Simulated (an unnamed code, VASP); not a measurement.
# CoO: VASP and the unnamed code over several settings

```
CELL_PARAMETERS angstrom
0.00000 2.13150 2.13150
2.13150 0.00000 2.13150
2.13150 2.13150 0.00000
ATOMIC_POSITIONS crystal
Co 0.00000 0.00000 0.00000
O 0.50000 0.50000 0.50000
```

Single points on this cell with VASP 6.6.1 and the unnamed code. Each row is one pair of runs. Alike in all rows: spin: collinear, ferromagnetic start; k mesh: 11 × 11 × 11.

| level | smearing | VASP's potentials, cutoff | unnamed code's potentials, cutoff | gap on the k mesh at the Fermi level (eV), VASP | gap on the k mesh at the Fermi level (eV), the unnamed code | pressure (GPa), VASP | pressure (GPa), the unnamed code | net moment per atom (μB), VASP | net moment per atom (μB), the unnamed code |
| --- | --- | --- | --- | --- | --- | --- | --- | --- | --- |
| PBE | fermi-dirac, width 0.05 eV | VASP PAW PBE potentials, release 64 (Co, O), 520 eV | unnamed-code PAW, 420 eV | none | none | -2.4 | -1.8 | 1.45 | 1.46 |
| PBE | fermi-dirac, width 0.05 eV | VASP PAW PBE potentials, release 64 (Co, O), 520 eV | PseudoDojo standard (PBE files) with unnamed-code NC, 1306 eV | none | none | -2.4 | -1.6 | 1.45 | 1.49 |
| PBE | gaussian, width 0.05 eV | VASP PAW PBE potentials, release 64 (Co, O), 500 eV | unnamed-code PAW, 420 eV | none | none | -2.5 | -1.7 | 1.46 | 1.48 |
| PBE | gaussian, width 0.05 eV | VASP PAW PBE potentials, release 64 (Co_GW, O_GW), 550 eV | unnamed-code PAW, 420 eV | none | none | -2.9 | -1.7 | 1.47 | 1.48 |
| PBE | gaussian, width 0.02 eV | VASP PAW PBE potentials, release 54 (Co, O), 520 eV | unnamed-code PAW, 420 eV | none | none | -2.4 | -1.6 | 1.46 | 1.49 |
| PBEsol | fermi-dirac, width 0.05 eV | VASP PAW PBE potentials, release 64 (Co, O), 520 eV | unnamed-code PAW, 420 eV | none | none | -11.3 | -10.8 | 1.47 | 1.48 |

Pressure (GPa): the two programs differ by at most 1.14; net moment per atom (μB): the two programs differ by at most 0.044.

A gap of «none» marks a metal or a gap that the smearing closes.

Caveats: a cell with one magnetic atom can't hold antiferromagnetic order, which such compounds often take (some rows); semilocal functionals often make such compounds metallic where correlation or magnetic order opens a gap, which also shifts bond lengths (some rows); the PAW data sets were made with another functional, which shifts forces and pressure a little (VASP); the pressure holds a Pulay correction of +0.7 GPa for the finite cutoff (unnamed code); the pressure holds a Pulay correction of +0.8 GPa for the finite cutoff (unnamed code); the PAW data sets come from PBE, with cores solved anew for the run's functional, which leaves a small shift of forces and pressure (unnamed code).

Wall times: PBE single point in the unnamed code (4 runs), 2.6 to 5.8 s each on 1 to 2 threads; PBEsol single point in the unnamed code, 5.5 s on one thread. They ran on various AMD EPYC, Arm Neoverse and Intel Xeon processors. The hosts were shared, and the unnamed code was a development build.
